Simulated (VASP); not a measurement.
Write the native input for VASP 6.6.1 that does the following.

```yaml
Task: single point
Functional: PBEsol
Potentials_or_basis: VASP PAW PBE potentials, release 64 (Co, C)
Cutoff: 450 eV
k_mesh: 3 × 5 × 5
Occupations: gaussian, width 0.03 eV
Spin: collinear spin, ferromagnetic start
Starting_moments: "[1.0, 0.0, 0.0, 0.0, 0.0, 0.0, 0.0, 0.0, 0.0, 0.0, 0.0, 0.0, 0.0, 0.0, 0.0, 0.0, 0.0, 0.0, 0.0, 0.0, 0.0, 0.0, 0.0, 0.0] μB"
Fixed_moment: 1 μB
Hubbard_terms: Co d U = 4 eV
Dq: 0
Further_INCAR_settings: LREAL = Auto; ALGO = Normal; EDIFF = 1e-05; NBANDS = 72; ISYM = 0
```

The structure of CoC23 (a cell with a defect) lies in POSCAR:

```
CoC23                                   
1.0
    0.0000000000      5.3503200000      5.3503200000
    3.5668800000      0.0000000000      3.5668800000
    3.5668800000      3.5668800000      0.0000000000
  Co              C             
     1    23
Direct
     0.9983324907932565    0.0008668805022164    0.9976836596459712
     0.0009393379283153    0.9991166859729713    0.4962649425970048
     0.0009486416673892    0.4990705284221525    0.9963917883437972
     0.0010251057200016    0.4993562876872253    0.4964964277620974
     0.3338571370441947    0.0015523767317111    0.9989417318547115
     0.3386385622832975    0.9988098232821918    0.4897038082797182
     0.3386783114898459    0.4925112166993523    0.9960112183936440
     0.3330865140533815    0.5000525285321722    0.4974779614301031
     0.6680797438506496    0.9981919862584894    0.9954356231269985
     0.6617484392551822    0.0015963002176802    0.5020260667810995
     0.6617755987224023    0.5048192120534586    0.9988511416472495
     0.6678922875307317    0.4990057786046572    0.4963414657402317
     0.0938058313413729    0.1360516259934186    0.1333137871420144
     0.0958257624133339    0.1345008982472740    0.5827476977411632
     0.0959036041227929    0.5857778861116222    0.1315700479705288
     0.0848247796129922    0.6240651402706145    0.6213413024191135
     0.4254402855522293    0.1185730660177272    0.1157301308667261
     0.4136791897972215    0.1253445160816807    0.6267933178006823
     0.4137354827495483    0.6293276057246892    0.1227572250974908
     0.4183553073724433    0.6233447393613046    0.6205495436234926
     0.7176726162710478    0.1417426186056196    0.1389440289229677
     0.7511459928247689    0.1251757088315824    0.6210412417467974
     0.7511395222451591    0.6237799542201344    0.1224807621671123
     0.7491864553584587    0.6249916355700484    0.6222230788992771
```

These files were run (other wordings do the same):

INCAR

```
SYSTEM = CoC23
PREC = Accurate ; ENCUT = 450
EDIFF = 1E-5 ; ISMEAR = 0
SIGMA = 0.03 ; LREAL = Auto
LASPH = .TRUE. ; NELM = 120
ALGO = Normal ; ISIF = 2
LWAVE = .FALSE. ; LCHARG = .FALSE.
ISPIN = 2 ; MAGMOM = 1 0 0 0 0 0 0 0 0 0 0 0 0 0 0 0 0 0 0 0 0 0 0 0
LORBIT = 11 ; NUPDOWN = 1
LMAXMIX = 4 ; LDAU = .TRUE.
LDAUTYPE = 2 ; LDAUL = 2 -1
LDAUU = 4 0 ; LDAUJ = 0 0
LDAUPRINT = 1 ; GGA = PS
NBANDS = 72 ; ISYM = 0
KPAR = 4
```

KPOINTS

```
Automatic mesh
0
G
  3 5 5
  0 0 0
```

Potentials or basis: VASP PAW PBE potentials, release 64 (Co, C).

Command:

```sh
$ cat potpaw_PBE.64/Co/POTCAR potpaw_PBE.64/C/POTCAR > POTCAR
$ mpirun -np 4 vasp_std > vasp.out
```

It gave:

```
Largest force                                         : 0.150 eV/Å
Net moment                                            : 1.00 μB per cell
Site moments                                          : Co +0.72; C +0.00, +0.01, -0.00, -0.01, +0.04 μB
Valence electrons inside the program's atomic spheres : Co 9.79; C 2.60, 2.58, 2.62, 2.61, 2.65, 2.63, 2.57, 2.56
```

Caveat: the PAW data sets were made with another functional, which shifts forces and pressure a little; the total moment is fixed, so each spin has its own Fermi level; the U is typed as a test and isn't derived for this compound.

Run time: 4.2 min on 4 MPI ranks on Intel(R) Xeon(R) 6975P-C (Granite Rapids) (shared host), peak memory 0.54 GiB a rank.
